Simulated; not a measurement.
# MgAl2C2 (P-3m1): notebook

The runs below take MgAl2C2 through relaxation of cell and atoms, with PBEsol, RPBE, revPBE.

All numbers are computed with an electronic-structure code; they aren't measurements. Logs are shortened: lines on timing, memory, paths and dates and some standing lists are left out, and cuts for length are marked.

## (1) The structure

Symmetry: P-3m1, No. 164, trigonal system. The conventional cell has a = 3.377 Å, b = 3.377 Å, c = 5.817 Å, α = 90.00°, β = 90.00°, γ = 120.00°. Around Al (site symmetry 3m) lie 4 C at 2.06 to 2.08 Å. Mg (site symmetry -3m) has 6 C at 2.49 Å as nearest neighbours. C (site symmetry 3m) is surrounded by 4 Al at 2.06 to 2.08 Å.

## (2) Relaxation of cell and atoms, PBEsol

The input, input.yaml:

```yaml
crystal:
  lattice:
    - [3.377, 0.0, 0.0]
    - [-1.6885, 2.9245677886, 0.0]
    - [0.0, 0.0, 5.817]
  atoms:
    - { symbol: Al, position: [0.6666666667, 0.3333333333, 0.6227] }
    - { symbol: Al, position: [0.3333333333, 0.6666666667, 0.3773] }
    - { symbol: Mg, position: [0.0, 0.0, 0.0] }
    - { symbol: C, position: [0.6666666667, 0.3333333333, 0.2654] }
    - { symbol: C, position: [0.3333333333, 0.6666666667, 0.7346] }
hamiltonian:
  xc: pbesol
  pseudopotentials: { kind: paw }
kpoints:
  mp_grid: { grid: [9, 9, 5] }
scf:
  occupations: { method: fermi_dirac, width: 0.05 }
output:
  forces: true
  stress: true
  eigenvalues: true
  write_density: true
  write_potential: true
  elf: true
  volumetric_format: npy
relax:
  f_tol: 0.01
  max_steps: 40
  cell: { stress_tol: 0.05 }
```

Potentials or basis: built-in PAW.

Command:

```console
dft run input.yaml --threads 2 --pin off --max-ram 5632MiB --backend cpu --events-out ev --progress --plain --runs-dir out
```

What it wrote:

```text
Warning: RAYON_NUM_THREADS=2 ignored (pool sized by the plan → 2); use --threads N
Engine: dft, x86_64-unknown-linux-gnu
Pseudopotentials: kind: paw
Pseudopotential: Al, paw, valence charge 3, recommended cutoff 420 eV (normal), Al.paw
Pseudopotential: Mg, paw, valence charge 10, recommended cutoff 420 eV (normal), Mg.paw
Pseudopotential: C, paw, valence charge 4, recommended cutoff 420 eV (normal), C.paw
Functional definition: PBEsol
  exchange = pbesol_x
  correlation = pbesol_c
Crystal: 5 atoms, lattice volume = 57.450 Å³
Basis set: ecut = 420 eV, 1135 PW (Γ), exchange–correlation on 48×48×80 points (8 copies of the dense FFT grid, shifted against one another)
Bands: 17, of which v1, the nominal top of the filled ones, is band 12 counted from 1 (11 counted from 0)
Symmetry: 12 space group operations
Space group: P-3m1 (ITA 164), of the structure as read, at distance tolerance 3.9e-5 Å
k-points: 50 of 405
Non-local potential: Al, projectors of the file, l = 0: 2, l = 1: 2, l = 2: 1
Non-local potential: Mg, projectors of the file, l = 0: 3, l = 1: 2, l = 2: 1
Non-local potential: C, projectors of the file, l = 0: 2, l = 1: 2, l = 2: 1
PAW form: soft (Blöchl's): semilocal exchange-correlation on the pseudo side does not see the compensation charge
PAW frozen core: Al, regenerated for the run's functional, and the local potential with it (the file was generated under x = pbe(κ = 0.804, μ = 0.2195149727645171), c = pbe(β = 0.06672455060314922))
PAW frozen core: Mg, regenerated for the run's functional, and the local potential with it (the file was generated under x = pbe(κ = 0.804, μ = 0.2195149727645171), c = pbe(β = 0.06672455060314922))
PAW frozen core: C, regenerated for the run's functional, and the local potential with it (the file was generated under x = pbe(κ = 0.804, μ = 0.2195149727645171), c = pbe(β = 0.06672455060314922))
PAW one-centre angular grid: Al, 110 points (default); XC on 64 Gauss nodes
PAW one-centre angular grid: Mg, 110 points (default); XC on 64 Gauss nodes
PAW one-centre angular grid: C, 110 points (default); XC on 64 Gauss nodes
Initial density: superposition of atomic densities (neutral atoms: chi_scale 0, normalization atom), corrected by the library's trained network
Initial wavefunctions: pseudopotential atomic-orbital guess
Functional: x = pbesol(κ = 0.804, μ = 0.12345679012345678), c = pbesol(β = 0.046)
SCF iter   1: F=—  HF=-3454.428151 eV  |F-HF|=—  |Δ(HF+E_count)|=         —  Δρ=7.33e-3  dr2=4.16e-2  ethr=1.77e-3  ⟨swp⟩=5.9  Hψ=4889  notcnv=0
preconditioner: auto → none  [insulator: Δε(μ)=1.469 eV  Ē_g=10.185 eV  σ=0.050 eV  W_gap=1.00  n_scr=10 (ndim 8)  ℏωp=19.6 eV  f_vac=0.000  D(μ)=0.00/eV (n_scr^D=0)  ε∞_Penn≈4.7]
SCF iter   2: F=—  HF=-3454.416187 eV  |F-HF|=—  |Δ(HF+E_count)|=   1.20e-2  Δρ=1.27e-3  dr2=1.29e-3  ethr=1.73e-4  ⟨swp⟩=2.5  Hψ=1686  notcnv=0  defer=38
SCF iter   3: F=—  HF=-3454.415961 eV  |F-HF|=—  |Δ(HF+E_count)|=   2.26e-4  Δρ=4.00e-4  dr2=1.39e-4  ethr=5.37e-6  ⟨swp⟩=2.1  Hψ=1103  notcnv=0  defer=38
SCF iter   4: F=—  HF=-3454.415948 eV  |F-HF|=—  |Δ(HF+E_count)|=   1.32e-5  Δρ=1.96e-4  dr2=1.53e-5  ethr=5.79e-7  ⟨swp⟩=2.0  Hψ=1049  notcnv=0  defer=38
SCF iter   5: F=—  HF=-3454.415825 eV  |F-HF|=—  |Δ(HF+E_count)|=   1.23e-4  Δρ=4.25e-5  dr2=4.22e-7  ethr=6.38e-8  ⟨swp⟩=2.1  Hψ=1035  notcnv=0  defer=38
SCF iter   6: F=-3454.415825 eV  HF=-3454.415825 eV  |F-HF|=8.56e-9  |Δ(HF+E_count)|=   4.18e-7  Δρ=5.74e-6  dr2=7.75e-9  ethr=4.17e-10  ⟨swp⟩=11.3  Hψ=5963  notcnv=0
SCF 1 converged in 6 iterations: F = -3454.415825 eV  dr2 = 7.75e-9
[... 80 lines left out ...]
basis re-selected at this cell: Δ(F+E_penalty+E_count) = +5.614e-4 eV, ΔP = -0.010 GPa vs the last step (what re-selecting the basis moved, of the pressure what is left beyond the Pulay correction that the steps carried, after the strain that the cell walked since its last selection, with what the two solves' SCF thresholds leave and, on support functions, any second-order correction that the steps lacked; it is no measure of the basis error at this ecutwfc). This SCF's stress stands 4.69e-2 GPa from its target on what of the cell is left free (relax.cell.stress_tol is 5.00e-2 GPa) and its largest allowed force component is 1.14e-3 eV/Å (relax.f_tol is 1.00e-2 eV/Å): within both
SCF converged after 6 iterations
Free energy (F): -3454.902581 eV
Harris-Foulkes:  -3454.902581 eV  (|F-HF|=9.09e-13)
Internal energy: -3454.902581 eV  (E = F + TS)
E sigma→0 (E₀):  -3454.902581 eV
Fermi energy:    9.487943 eV
--- Per-component energies (eV) ---
  E_band       = -273.376166
  E_kinetic    = 305.979972
  E_local      = -1831.593263  (includes V_loc(G=0)·N_el)
  E_nonlocal   = 169.364582
  E_hartree    = 674.373643
  E_xc         = -206.519567
  E_vxc        = -218.920463  (∫ρ·V_xc dr)
  E_paw        = -1381.186678  (= ΣΔE_a)
  E_vpaw       = -46.954283  (= ΣTr[D̂ρ^β])
  E_aug_tail   = 0.000001  (compensation charges beyond the density's cutoff)
  E_ewald      = -1185.460611
  E_core_change = 0.139341  (= ΣΔE_core)
  E_smearing   = -0.000000  (= −TS)
  E_closure    = -0.000000  (closes the sum)
  Σ components = -3454.902581   (vs F -3454.902581, Δ=0.00e0)
--- Forces (eV/Å), atoms counted from 1 ---
  atom   1  Al     0.00000000    -0.00000000     0.00113645
  atom   2  Al    -0.00000000     0.00000000    -0.00113645
  atom   3  Mg     0.00000000     0.00000000     0.00000000
  atom   4  C     -0.00000000     0.00000000    -0.00024282
  atom   5  C      0.00000000    -0.00000000     0.00024282
  max |Σ_I F_I| component: 9.25e-17 eV/Å
--- Stress (GPa, compression-positive) ---
       -0.011297      -0.000000       0.000000
        0.000000      -0.011297       0.000000
        0.000000      -0.000000      -0.046873
  P = ⅓ Tr σ = -0.0232 GPa (-0.232 kbar)
--- Band table (eV; the first three rows and the last of 50) ---
  k-point 0: bands = ["-66.1651", "-33.1167", "-33.1022", "-33.1022", "-4.6822", "-2.0985", "2.0987", "7.5148", "7.5148", "8.3894", "8.4057", "8.4057", "11.9529", "13.1185", "15.2221", "15.2221", "15.4203"]
  k-point 1: bands = ["-66.1651", "-33.1167", "-33.1022", "-33.1022", "-4.5832", "-2.4020", "2.6751", "7.5019", "7.5647", "7.5647", "8.3432", "8.3432", "12.4383", "13.4078", "15.1683", "15.1683", "15.2418"]
  k-point 2: bands = ["-66.1651", "-33.1167", "-33.1022", "-33.1022", "-4.3722", "-2.8836", "4.0006", "5.8604", "7.6689", "7.6689", "8.2191", "8.2191", "12.9173", "13.9015", "15.1425", "15.1425", "15.1761"]
  k-point 49: bands = ["-66.1641", "-33.1143", "-33.1121", "-33.1121", "-1.3291", "-1.3291", "3.1352", "3.1352", "3.2946", "4.5581", "7.3549", "7.3549", "12.3058", "12.3058", "12.5847", "14.9988", "16.5026"]
--- Relaxed structure (6 steps of the walk, 6 accepted, 1 SCFs on fresh bases) ---
  F+E_penalty+E_count = -3454.90258098 eV   max|allowed force component| = 1.136e-3 eV/Å   (the final SCF, on the basis selected at the relaxed cell)
  cell:  # Å, volume = 56.9822 Å³
    - [3.375468302483928, -5.8441084812823e-33, -3.333224222697338e-18]
    - [-1.687734151241964, 2.923241299620218, 1.6666121113486741e-18]
    - [-5.7415947004336e-18, 7.957168576319783e-33, 5.774851303130408]
  atoms:
    - { symbol: Al, position: [0.6666666666666665, 0.33333333333333337, 0.6500136213400987] }
    - { symbol: Al, position: [0.33333333333333337, 0.6666666666666667, 0.3499863786599015] }
    - { symbol: Mg, position: [1.0971677138875942e-33, -1.4487767711121027e-34, -2.385729380748572e-19] }
    - { symbol: C, position: [0.6666666666666665, 0.33333333333333337, 0.26933646805363903] }
    - { symbol: C, position: [0.33333333333333337, 0.6666666666666667, 0.7306635319463612] }
```

rho_z.tsv:

```text
# z_ang	rho[e/angstrom^3]
# format = dft-planar-average/11
# lattice	3.375468302	-0.000000000	-0.000000000
# lattice	-1.687734151	2.923241300	0.000000000
# lattice	-0.000000000	0.000000000	5.774851303
# sites	5
# site	13	1.687734151	0.974413767	3.753732008
# site	13	-0.000000000	1.948827533	2.021119295
# site	12	0.000000000	-0.000000000	-0.000000000
# site	6	1.687734151	0.974413767	1.555378054
# site	6	-0.000000000	1.948827533	4.219473250
0.000000	1.370236e0
0.144371	1.180810e0
0.288743	7.623736e-1
0.433114	3.991233e-1
0.577485	2.333295e-1
0.721856	2.152683e-1
[... 32 lines left out ...]
5.486109	7.623736e-1
5.630480	1.180810e0
```

Wall time 14 s (2 threads of Intel Xeon Platinum 8259CL at 2.50GHz (Skylake/Cascade Lake), shared host); peak memory 0.42 GiB.

What came out:

* Free energy: -3454.9026 eV
* Relaxed volume: 11.40 Å³/atom
* Relaxed cell: a = 3.375 Å, b = 3.375 Å, c = 5.775 Å, α = 90.00°, β = 90.00°, γ = 120.00°
* Space group after relaxing (to 0.05 Å): P-3m1 (No. 164)
* Energy gained by relaxing: 97.4 meV/atom
* Ionic steps: 7
* Pressure after relaxing: 0.0 GPa
* Band gap on the k mesh: 1.76 eV, indirect (least direct gap 2.96 eV)

Step by step:
| step | energy change (eV) | largest force (eV/Å) | volume (Å³) |
| --- | --- | --- | --- |
| 1 | 0.0000 | 3.0433 | 57.45 |
| 2 | -0.3468 | 1.0920 | 56.33 |
| 3 | -0.4453 | 0.5532 | 56.68 |
| 4 | -0.4843 | 0.1459 | 56.93 |
| 5 | -0.4872 | 0.0277 | 56.98 |
| 6 | -0.4873 | 0.0011 | 56.98 |
| 7 | -0.4868 | 0.0011 | 56.98 |

Final structure:
```cif
data_structure
_symmetry_space_group_name_H-M 'P 1'
_symmetry_Int_Tables_number 1
_cell_length_a 3.3755
_cell_length_b 3.3755
_cell_length_c 5.7749
_cell_angle_alpha 90.000
_cell_angle_beta 90.000
_cell_angle_gamma 120.000
_cell_volume 56.98
loop_
_atom_site_label
_atom_site_type_symbol
_atom_site_fract_x
_atom_site_fract_y
_atom_site_fract_z
_atom_site_occupancy
Al1 Al 0.66667 0.33333 0.65001 1
Al2 Al 0.33333 0.66667 0.34999 1
Mg1 Mg 0.00000 0.00000 0.00000 1
C1 C 0.66667 0.33333 0.26934 1
C2 C 0.33333 0.66667 0.73066 1
```

Caveat: odd divisions of the mesh miss points on the zone boundary, where band edges often lie, so the gap on the mesh can be too wide; the plane-wave basis is chosen anew once the cell has moved, so the energies of steps on either side of that aren't comparable; the PAW data sets come from PBE, with cores solved anew for the run's functional, which leaves a small shift of forces and pressure.

## (3) Relaxation of cell and atoms, RPBE

input.yaml, as its differences from that of step 2:

```diff
@@ -12,3 +12,3 @@
 hamiltonian:
-  xc: pbesol
+  xc: rpbe
   pseudopotentials: { kind: paw }
@@ -22,6 +22,2 @@
   eigenvalues: true
-  write_density: true
-  write_potential: true
-  elf: true
-  volumetric_format: npy
 relax:
```

Potentials or basis: built-in PAW.

Command:

```console
dft run input.yaml --threads 2 --pin off --max-ram 5632MiB --backend cpu --events-out ev --progress --plain --runs-dir out
```

It took 17 s on 2 threads of Intel Xeon Platinum 8259CL at 2.50GHz (Skylake/Cascade Lake), shared host; peak memory 0.42 GiB.

Results (log left out):

```
Free energy                            : -3512.1808 eV
Relaxed volume                         : 11.86 Å³/atom
Relaxed cell                           : a = 3.412 Å, b = 3.412 Å, c = 5.881 Å, α = 90.00°, β = 90.00°, γ = 120.00°
Space group after relaxing (to 0.05 Å) : P-3m1 (No. 164)
Energy gained by relaxing              : 102.0 meV/atom
Ionic steps                            : 9
Pressure after relaxing                : 0.0 GPa
Band gap on the k mesh                 : 1.81 eV, indirect (least direct gap 2.99 eV)
```

The path:
| step | energy change (eV) | largest force (eV/Å) | volume (Å³) |
| --- | --- | --- | --- |
| 1 | 0.0000 | 3.0993 | 57.45 |
| 2 | -0.3692 | 1.1346 | 58.05 |
| 3 | -0.4513 | 0.6074 | 59.25 |
| 4 | -0.4992 | 0.1937 | 59.39 |
| 5 | -0.5076 | 0.0237 | 59.26 |
| 6 | -0.5076 | 0.0007 | 59.28 |
| 7 | -0.5100 | 0.0003 | 59.28 |
| 8 | -0.5099 | 0.0014 | 59.31 |
| 9 | -0.5100 | 0.0014 | 59.31 |

Final structure:
```yaml
crystal:
  lattice:
    - [3.41238, 0.00000, 0.00000]
    - [-1.70619, 2.95521, 0.00000]
    - [0.00000, 0.00000, 5.88112]
  atoms:
    - { symbol: Al, position: [0.66667, 0.33333, 0.64955] }
    - { symbol: Al, position: [0.33333, 0.66667, 0.35045] }
    - { symbol: Mg, position: [0.00000, 0.00000, 0.00000] }
    - { symbol: C, position: [0.66667, 0.33333, 0.27079] }
    - { symbol: C, position: [0.33333, 0.66667, 0.72921] }
```

Levels at points of the mesh, in eV from the valence-band top:
| k point | band 8 | band 9 | band 10 | band 11 | band 12 | band 13 | band 14 | band 15 | band 16 | band 17 |
| --- | --- | --- | --- | --- | --- | --- | --- | --- | --- | --- |
| (0.00, 0.00, 0.00) | -1.02 | -1.02 | -0.22 | -0.16 | -0.16 | 3.02 | 4.38 | 6.63 | 6.63 | 6.77 |

Caveat: odd divisions of the mesh miss points on the zone boundary, where band edges often lie, so the gap on the mesh can be too wide; the plane-wave basis is chosen anew once the cell has moved, so the energies of steps on either side of that aren't comparable; the PAW data sets come from PBE, with cores solved anew for the run's functional, which leaves a small shift of forces and pressure. Zero-point motion and thermal expansion aren't in these numbers.

## (4) Relaxation of cell and atoms, revPBE

input.yaml, as its differences from that of step 3:

```diff
@@ -12,3 +12,3 @@
 hamiltonian:
-  xc: rpbe
+  xc: revpbe
   pseudopotentials: { kind: paw }
```

Command:

```console
dft run input.yaml --threads 2 --pin off --max-ram 5632MiB --backend cpu --events-out ev --progress --plain --runs-dir out
```

Wall time 16 s (2 threads of Intel Xeon Platinum 8259CL at 2.50GHz (Skylake/Cascade Lake), shared host); peak memory 0.42 GiB.

Results (log left out):

- Free energy: -3509.0772 eV
- Relaxed volume: 11.81 Å³/atom
- Relaxed cell: a = 3.408 Å, b = 3.408 Å, c = 5.870 Å, α = 90.00°, β = 90.00°, γ = 120.00°
- Space group after relaxing (to 0.05 Å): P-3m1 (No. 164)
- Energy gained by relaxing: 100.7 meV/atom
- Ionic steps: 9
- Pressure after relaxing: 0.0 GPa
- Band gap on the k mesh: 1.81 eV, indirect (least direct gap 2.99 eV)

Step by step:
| step | energy change (eV) | largest force (eV/Å) | volume (Å³) |
| --- | --- | --- | --- |
| 1 | 0.0000 | 3.0908 | 57.45 |
| 2 | -0.3633 | 1.1289 | 57.85 |
| 3 | -0.4455 | 0.6082 | 58.94 |
| 4 | -0.4937 | 0.1898 | 59.10 |
| 5 | -0.5014 | 0.0224 | 58.98 |
| 6 | -0.5014 | 0.0007 | 59.00 |
| 7 | -0.5034 | 0.0004 | 59.00 |
| 8 | -0.5034 | 0.0011 | 59.03 |
| 9 | -0.5034 | 0.0011 | 59.03 |

Final structure:
```cif
data_structure
_symmetry_space_group_name_H-M 'P 1'
_symmetry_Int_Tables_number 1
_cell_length_a 3.4077
_cell_length_b 3.4077
_cell_length_c 5.8695
_cell_angle_alpha 90.000
_cell_angle_beta 90.000
_cell_angle_gamma 120.000
_cell_volume 59.03
loop_
_atom_site_label
_atom_site_type_symbol
_atom_site_fract_x
_atom_site_fract_y
_atom_site_fract_z
_atom_site_occupancy
Al1 Al 0.66667 0.33333 0.64960 1
Al2 Al 0.33333 0.66667 0.35040 1
Mg1 Mg 0.00000 0.00000 0.00000 1
C1 C 0.66667 0.33333 0.27069 1
C2 C 0.33333 0.66667 0.72931 1
```

Levels at points of the mesh, in eV from the valence-band top:
| k point | band 9 | band 10 | band 11 | band 12 | band 13 | band 14 | band 15 | band 16 |
| --- | --- | --- | --- | --- | --- | --- | --- | --- |
| (0.00, 0.00, 0.00) | -1.03 | -0.22 | -0.16 | -0.16 | 3.06 | 4.40 | 6.63 | 6.63 |

Caveat: odd divisions of the mesh miss points on the zone boundary, where band edges often lie, so the gap on the mesh can be too wide; the plane-wave basis is chosen anew once the cell has moved, so the energies of steps on either side of that aren't comparable; the PAW data sets come from PBE, with cores solved anew for the run's functional, which leaves a small shift of forces and pressure. revPBE gives volumes clearly too large for solids.

## (5) Summary

```tsv
level	gap on the mesh (eV)	pressure (GPa)	relaxed volume (Å³/atom)
PBEsol	1.76	0.0	11.40
RPBE	1.81	0.0	11.86
revPBE	1.81	0.0	11.81
```

Alike in all rows: task relaxation of cell and atoms; potentials or basis built-in PAW; no spin polarisation; cell relaxed; k mesh 9 × 9 × 5; cutoff (eV) 420; smearing fermi-dirac 0.05 eV.

Caveats: odd divisions of the mesh miss points on the zone boundary, where band edges often lie, so the gap on the mesh can be too wide; the plane-wave basis is chosen anew once the cell has moved, so the energies of steps on either side of that aren't comparable; the PAW data sets come from PBE, with cores solved anew for the run's functional, which leaves a small shift of forces and pressure.

Absolute energies hang on the potentials; compare differences alone.
